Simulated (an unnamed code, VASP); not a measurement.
Given: the input of a run of VASP 6.6.1 on BAs.

The input INCAR:

```
SYSTEM = BAs
PREC = Accurate
ENCUT = 520
EDIFF = 1E-6
ISMEAR = -1
SIGMA = 0.05
LREAL = .False.
LASPH = .True.
NELM = 80
ALGO = Normal
ISIF = 2
LWAVE = .False.
LCHARG = .True.
GGA = PS
LELF = .True.
LVHAR = .True.
NBANDS = 11
```

The input KPOINTS:

```
regular mesh
0
Gamma
  10 10 10
  0 0 0
```

POSCAR

```
BAs
1.0
    0.0000000000      2.3885000000      2.3885000000
    2.3885000000      0.0000000000      2.3885000000
    2.3885000000      2.3885000000      0.0000000000
As B
1 1
Direct
    0.7500000000      0.7500000000      0.7500000000
    0.0000000000      0.0000000000      0.0000000000
```

Potentials or basis: VASP PAW PBE potentials, release 64 (As, B).

The run is started by

```console
$ cat potpaw_PBE.64/As/POTCAR potpaw_PBE.64/B/POTCAR > POTCAR
$ mpirun -np 1 vasp_std > vasp.out
```

Question: Set up the same calculation for the unnamed code. Potentials there: unnamed-code PAW.

Answer: As run (the cutoff follows the program's own potentials):

File input.yaml:

```yaml
crystal:
  lattice:
    - [0.0, 2.3885, 2.3885]
    - [2.3885, 0.0, 2.3885]
    - [2.3885, 2.3885, 0.0]
  atoms:
    - { symbol: As, position: [0.75, 0.75, 0.75] }
    - { symbol: B, position: [0.0, 0.0, 0.0] }
hamiltonian:
  xc: pbesol
  pseudopotentials: { kind: paw }
kpoints:
  mp_grid: { grid: [10, 10, 10] }
scf:
  occupations: { method: fermi_dirac, width: 0.05 }
output:
  forces: true
  stress: true
  eigenvalues: true
```

Potentials or basis: unnamed-code PAW.

The run is started by

```sh
$ dft run input.yaml --threads 1 --pin off --max-ram 3584MiB --backend cpu --events-out ev --progress --plain --runs-dir out
```

Both were run:

|  | VASP | unnamed code | unnamed code less VASP |
| --- | --- | --- | --- |
| gap on the k mesh at the Fermi level (eV) | 1.08 | 1.09 | +0.009 |
| least direct gap on the mesh (eV) | 3.24 | 3.24 | +0.004 |
| pressure (GPa) | 0.1 | -0.8 | -0.85 |

The two sets of potentials don't hold the same shells in valence.

Caveats: the PAW data sets were made with another functional, which shifts forces and pressure a little (VASP); the PAW data sets come from PBE, with cores solved anew for the run's functional, which leaves a small shift of forces and pressure (unnamed code). As with any semilocal functional, this PBEsol gap is likely too small. A k mesh can miss the band edges.

Run times:

- unnamed code: 2.6 s of wall time on 1 thread of an Intel Xeon at 2.3 GHz, started by `dft run input.yaml --threads 1 --pin off --max-ram 3584MiB --backend cpu --events-out ev --progress --plain --runs-dir out`.

Each run was timed once on a host shared with other jobs, which can slow it. A run may also have computed things that aren't shown. The unnamed code was a development build. These times show the scale of the cost.
